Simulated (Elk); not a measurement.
## Which element?

Cell vectors (Å):

```
 3.4560  0.0000  0.0000
-1.7280  2.9930  0.0000
 0.0000  0.0000  5.5250
```

| atom | a | b | c |
| --- | --- | --- | --- |
| X | 0.3333 | 0.6667 | 0.2500 |
| X | 0.6667 | 0.3333 | 0.7500 |

These are results of LDA, all-electron APW+lo in Elk 11.2.3 with local patches, scalar-relativistic, not measurements. k mesh 16×16×8, line width of 0.190 eV, RKmax 7.5.

Independent-particle optical response of a crystal from Kohn-Sham bands on the k mesh, Lorentzian lines, Drude term, no local fields or excitons; Cartesian axes as in the cell vectors.

```
Line width             : 0.1905 eV
Further gaussian width : 0.3 eV
```

```tsv
photon energy (eV)	dielectric imag xx
0.8	44.13
1.6	33.88
2.4	15.03
3.2	5.7
4	3.9
4.8	3.82
5.6	2.84
6.4	1.95
7.2	1.41
8	1.11
8.8	0.77
9.6	0.56
10.4	0.49
11.2	0.77
12	0.96
12.8	0.91
13.6	0.82
14.4	0.84
15.2	0.8
16	0.82
16.8	0.79
17.6	0.8
18.4	0.77
19.2	0.54
20	0.49
20.8	0.57
21.6	0.64
22.4	0.55
23.2	0.47
24	0.45
24.8	0.5
```

Problem. All X atoms are one element. Which one was computed?

Solution. Tl; the crystal is Tl (P6_3/mmc).

Keep in mind: this read-out of Elk was held against a second program or published values on a few crystals only; spectra summed at the mesh points alone; no spin-orbit coupling on heavy atoms.

A run of the Elk calculation behind this (2 atoms in its input) took 21 s of wall time on one thread of Arm Neoverse V2. Command: `OMP_NUM_THREADS=1 elk`. The host was shared with other jobs.
